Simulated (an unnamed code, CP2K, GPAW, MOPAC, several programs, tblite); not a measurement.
**Cs2HfI6 (Fm-3m) from semi-empirical methods to plane-wave DFT**

Cs2HfI6 (started from an entry of an open crystallographic database), relaxed with r2SCAN in the unnamed code, was computed with several methods. It is cubic, Fm-3m (No. 225); conventional cell a = 11.805 Å, 45.70 Å³ an atom. Cs is surrounded by 12 I at 4.17 Å; Hf is surrounded by 6 I at 2.85 Å; I is surrounded by 1 Hf at 2.85 Å and 4 Cs at 4.17 Å. The values are computed, spin-unpolarised, and not measurements.

```
Cs Hf I
1.0
     0.00000    5.90255    5.90255
     5.90255    0.00000    5.90255
     5.90255    5.90255    0.00000
Cs Hf I
2 1 6
Direct
  0.25000 0.25000 0.25000
  0.75000 0.75000 0.75000
  0.00000 0.00000 0.00000
  0.75825 0.24175 0.24175
  0.24175 0.75825 0.24175
  0.24175 0.75825 0.75825
  0.75825 0.24175 0.75825
  0.24175 0.24175 0.75825
  0.75825 0.75825 0.24175
```

Gaps and times are for a single point on this cell; volume and bulk modulus come from each method's own relaxation or energy curve at fixed shape, which is too stiff where a cell has free coordinates or axes. Times are rough, from shared hosts (Arm Neoverse V2), and each method has its own mesh and cell size. A double dagger marks a value from a curve with shape and coordinates held. GFN1-xTB (tblite): levels, charges or heat of formation failed a check of plausibility, so no values are given. The energy curve of PM7 (MOPAC) is jagged, so its SCF state, and with it the gap, is in doubt. PM6 (MOPAC), PM7 (MOPAC), GFN1-xTB (tblite), GFN2-xTB (tblite) treat a cluster of cells at its zone centre, which samples few k points: where these miss a band edge, the gap comes out too large for that reason alone. Gaps from k meshes are read at a limited set of points (mesh, symmetry points, PBE's band edges), so each method's own least gap may be somewhat smaller. xTB and the PM methods were fitted mostly to molecules, and can miss a solid's gap by electronvolts. Minimal bases can be far off for gaps. GLLB-SC's gap includes the derivative discontinuity. d marks a direct gap, i an indirect one (no mark: not told apart), a dash a value that wasn't computed or didn't pass its checks.

```tsv
method	kind	gap (eV)	own volume (Å³/atom)	bulk modulus (GPa)	atoms computed	processor time
GFN1-xTB (tblite)	tight binding	–	–	–	36	–
GFN2-xTB (tblite)	tight binding	4.01	–	–	36	–
PM7 (MOPAC)	semi-empirical	1.60	–	–	36	–
light PBE (260 eV, its own mesh)	light plane-wave	2.13 i	–	–	9	6.7 s
PM6 (MOPAC)	semi-empirical	3.74	–	–	36	–
PBE	semilocal	2.17 i	48.03	21‡	9	25 s
PBE/SZV (CP2K)	small basis	1.91 i	49.76‡	20‡	9	–
r2SCAN	semilocal	2.51 i	45.70	24‡	9	55 s
PBE/DZVP (CP2K)	small basis	2.16 i	46.63‡	22‡	9	–
GLLB-SC (GPAW)	model potential	3.63	–	–	9	–
```

Against r2SCAN (2.51 eV) the nearest gap at the points sampled is that of PBE (-0.34 eV) and the farthest that of GFN2-xTB (tblite) (+1.49 eV). r2SCAN is only a yardstick of convenience: semilocal gaps usually lie below measured ones, which GLLB-SC and hybrids aim to mend.

Volumes against r2SCAN's: PBE +5.1 %.

No spin-orbit coupling is included; it can move band edges with weight on the heavy atoms by tenths of an eV.
